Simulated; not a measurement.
Crystal: InTe.

```
CELL_PARAMETERS angstrom
0.00000 3.08000 3.08000
3.08000 0.00000 3.08000
3.08000 3.08000 0.00000
ATOMIC_POSITIONS crystal
Te 0.50000 0.50000 0.50000
In 0.00000 0.00000 0.00000
```

A run of the program on this cell left the log below. Logs are shortened: lines on timing, memory, paths and dates and some standing lists are left out, and cuts for length are marked.

```text
Warning: RAYON_NUM_THREADS=2 ignored (pool sized by the plan → 2); use --threads N
scf.n_extra_bands = 6 over 15 filled bands (N_el = 29.0): the run solves 21 bands
Engine: dft, aarch64-unknown-linux-gnu
Pseudopotentials: kind: paw
Pseudopotential: Te, paw, valence charge 16, recommended cutoff 420 eV (normal), Te.paw
Pseudopotential: In, paw, valence charge 13, recommended cutoff 420 eV (normal), In.paw
Functional definition: unnamed
  exchange = b88_x
  correlation = pbe_c
Crystal: 2 atoms, lattice volume = 58.436 Å³
Basis set: ecut = 420 eV, 1139 PW (Γ), exchange–correlation on 60×60×60 points (8 copies of the dense FFT grid, shifted against one another)
Bands: 21, of which v1, the nominal top of the filled ones, is band 15 counted from 1 (14 counted from 0)
Symmetry: 48 space group operations
Space group: Fm-3m (ITA 225), of the structure as read, at distance tolerance 3.9e-5 Å
k-points: 29 of 512
Non-local potential: Te, projectors of the file, l = 0: 2, l = 1: 2, l = 2: 2, l = 3: 2
Non-local potential: In, projectors of the file, l = 0: 2, l = 1: 2, l = 2: 2, l = 3: 2
PAW form: soft (Blöchl's): semilocal exchange-correlation on the pseudo side does not see the compensation charge
PAW frozen core: Te, regenerated for the run's functional, and the local potential with it (the file was generated under x = pbe(κ = 0.804, μ = 0.2195149727645171), c = pbe(β = 0.06672455060314922))
PAW frozen core: In, regenerated for the run's functional, and the local potential with it (the file was generated under x = pbe(κ = 0.804, μ = 0.2195149727645171), c = pbe(β = 0.06672455060314922))
PAW one-centre angular grid: Te, 590 points (default); XC on 64 Gauss nodes
PAW one-centre angular grid: In, 590 points (default); XC on 64 Gauss nodes
Initial density: superposition of atomic densities (neutral atoms: chi_scale 0, normalization atom), corrected by the library's trained network
Initial wavefunctions: pseudopotential atomic-orbital guess
Functional: x = b88, c = pbe(β = 0.06672455060314922)
SCF iter   1: F=—  HF=-12619.076648 eV  |F-HF|=—  |Δ(HF+E_count)|=         —  Δρ=9.07e-4  dr2=2.92e-4  ethr=1.77e-3  ⟨swp⟩=6.6  Hψ=3269  notcnv=0  defer=2
preconditioner: auto → Kerker (q_TF=auto, 2.428 Å⁻¹)  [metal: Δε(μ)=0.101 eV  Ē_g=15.903 eV  σ=0.050 eV  W_gap=0.43  n_scr=14 (ndim 8)  ℏωp=21.2 eV  f_vac=0.009  D(μ)=1.37/eV (n_scr^D=14)]
SCF iter   2: F=—  HF=-12619.075330 eV  |F-HF|=—  |Δ(HF+E_count)|=   1.32e-3  Δρ=4.79e-4  dr2=9.76e-5  ethr=1.01e-6  ⟨swp⟩=2.4  Hψ=1297  notcnv=0  defer=4
SCF iter   3: F=—  HF=-12619.075387 eV  |F-HF|=—  |Δ(HF+E_count)|=   5.69e-5  Δρ=3.07e-4  dr2=4.64e-5  ethr=3.37e-7  ⟨swp⟩=2.0  Hψ=839  notcnv=0  defer=4
SCF iter   4: F=—  HF=-12619.075453 eV  |F-HF|=—  |Δ(HF+E_count)|=   6.65e-5  Δρ=8.75e-5  dr2=3.64e-6  ethr=1.60e-7  ⟨swp⟩=2.0  Hψ=838  notcnv=0  defer=4
SCF iter   5: F=—  HF=-12619.075455 eV  |F-HF|=—  |Δ(HF+E_count)|=   1.25e-6  Δρ=3.88e-5  dr2=6.23e-7  ethr=1.26e-8  ⟨swp⟩=2.0  Hψ=983  notcnv=0  defer=4
SCF iter   6: F=-12619.075455 eV  HF=-12619.075455 eV  |F-HF|=2.55e-8  |Δ(HF+E_count)|=   1.12e-7  Δρ=7.26e-6  dr2=5.42e-8  ethr=3.45e-10  ⟨swp⟩=6.8  Hψ=3101  notcnv=0
SCF 1 converged in 6 iterations: F = -12619.075455 eV  dr2 = 5.42e-8
  greatest PAW one-centre occupation: 0.998 electrons in one spin orbital (limit 2), on the Te atom at site 0 (counted from 0), in its partial waves of l = 2
NSCF: frozen V_eff on 142 k-points
SCF converged after 6 iterations
Free energy (F): -12619.075455 eV
Harris-Foulkes:  -12619.075455 eV  (|F-HF|=2.55e-8)
Internal energy: -12619.064555 eV  (E = F + TS)
E sigma→0 (E₀):  -12619.070005 eV
Entropy (-TS):   -0.010900 eV (-5.450 meV/atom)
Fermi energy:    9.954628 eV
--- Per-component energies (eV) ---
  E_band       = -278.306718
  E_kinetic    = 423.026819
  E_local      = -2319.273873  (includes V_loc(G=0)·N_el)
  E_nonlocal   = 57.596322
  E_hartree    = 1223.928893
  E_xc         = -341.594650
  E_vxc        = -205.042128  (∫ρ·V_xc dr)
  E_paw        = -8855.183330  (= ΣΔE_a)
  E_vpaw       = -682.474164  (= ΣTr[D̂ρ^β])
  E_aug_tail   = -0.000141  (compensation charges beyond the density's cutoff)
  E_ewald      = -2807.340929
  E_core_change = -0.223665  (= ΣΔE_core)
  E_smearing   = -0.010900  (= −TS)
  E_closure    = 0.000000  (closes the sum)
  Σ components = -12619.075455   (vs F -12619.075455, Δ=0.00e0)
--- Forces (eV/Å), atoms counted from 1 ---
  atom   1  Te     0.00000000    -0.00000000     0.00000000
  atom   2  In    -0.00000000     0.00000000    -0.00000000
  max |Σ_I F_I| component: 3.38e-29 eV/Å
--- Stress (GPa, compression-positive) ---
        2.874398       0.000000       0.000000
       -0.000000       2.874398       0.000000
        0.000000      -0.000000       2.874398
  P = ⅓ Tr σ = 2.8744 GPa (28.744 kbar)
--- Band table (eV; the first three rows and the last of 29) ---
  k-point 0: bands = ["-27.1734", "-27.1734", "-27.1698", "-27.1698", "-27.1698", "-4.8716", "-4.8716", "-4.8492", "-4.8492", "-4.8492", "-2.7763", "7.6233", "8.2221", "8.2221", "8.2221", "15.1761", "15.1761", "15.1761", "15.4461", "15.4461", "15.4461"]
  k-point 1: bands = ["-27.1734", "-27.1734", "-27.1697", "-27.1697", "-27.1697", "-4.8759", "-4.8759", "-4.8492", "-4.8458", "-4.8458", "-2.6477", "6.2126", "8.2425", "8.2425", "9.4497", "14.1409", "14.2726", "14.2726", "15.5468", "15.8391", "15.8391"]
  k-point 2: bands = ["-27.1733", "-27.1733", "-27.1696", "-27.1693", "-27.1693", "-4.8876", "-4.8876", "-4.8497", "-4.8363", "-4.8363", "-2.2927", "4.6230", "8.3117", "8.3117", "10.4426", "13.0328", "13.0489", "13.0489", "15.9128", "16.7635", "16.7635"]
  k-point 28: bands = ["-27.1736", "-27.1728", "-27.1692", "-27.1692", "-27.1681", "-5.0123", "-4.8811", "-4.8392", "-4.8392", "-4.8071", "-1.0078", "4.3574", "5.4231", "5.4231", "10.1797", "12.4472", "15.1878", "15.1878", "18.0035", "18.0035", "21.7547"]
```

Question: Write the input and the command behind it.

Answer: Band structure with BPBE, no spin polarisation. The files as run (others can give the same):

input.yaml
```yaml
crystal:
  lattice:
    - [0.0, 3.08, 3.08]
    - [3.08, 0.0, 3.08]
    - [3.08, 3.08, 0.0]
  atoms:
    - { symbol: Te, position: [0.5, 0.5, 0.5] }
    - { symbol: In, position: [0.0, 0.0, 0.0] }
hamiltonian:
  xc: { exchange: b88, correlation: pbe }
  pseudopotentials: { kind: paw }
kpoints:
  mp_grid: { grid: [8, 8, 8] }
  band_path:
    path:
      - [[0.0, 0.0, 0.0], [0.5, 0.0, 0.5], [0.5, 0.25, 0.75], [0.375, 0.375, 0.75], [0.0, 0.0, 0.0], [0.5, 0.5, 0.5], [0.625, 0.25, 0.625], [0.5, 0.25, 0.75], [0.5, 0.5, 0.5], [0.375, 0.375, 0.75]]
      - [[0.625, 0.25, 0.625], [0.5, 0.0, 0.5]]
    npoints: 14
scf:
  occupations: { method: fermi_dirac, width: 0.05 }
  n_extra_bands: 6
output:
  forces: true
  stress: true
  eigenvalues: true
  fatbands: false
```

Potentials or basis: built-in PAW.
Command:
```sh
$ dft run input.yaml --threads 2 --pin off --max-ram 5120MiB --backend cpu --events-out ev --progress --plain --runs-dir out
```

Caveat: spin-orbit coupling is left out, which moves the levels of the heavy elements; the PAW data sets come from PBE, with cores solved anew for the run's functional, which leaves a small shift of forces and pressure.

Time and hardware: the BPBE band structure behind this (2 atoms in its input) took 2.2 s (wall time) on 2 threads of Arm Neoverse V2, with a peak memory of 0.35 GiB. The host was shared, and the program was a development build.
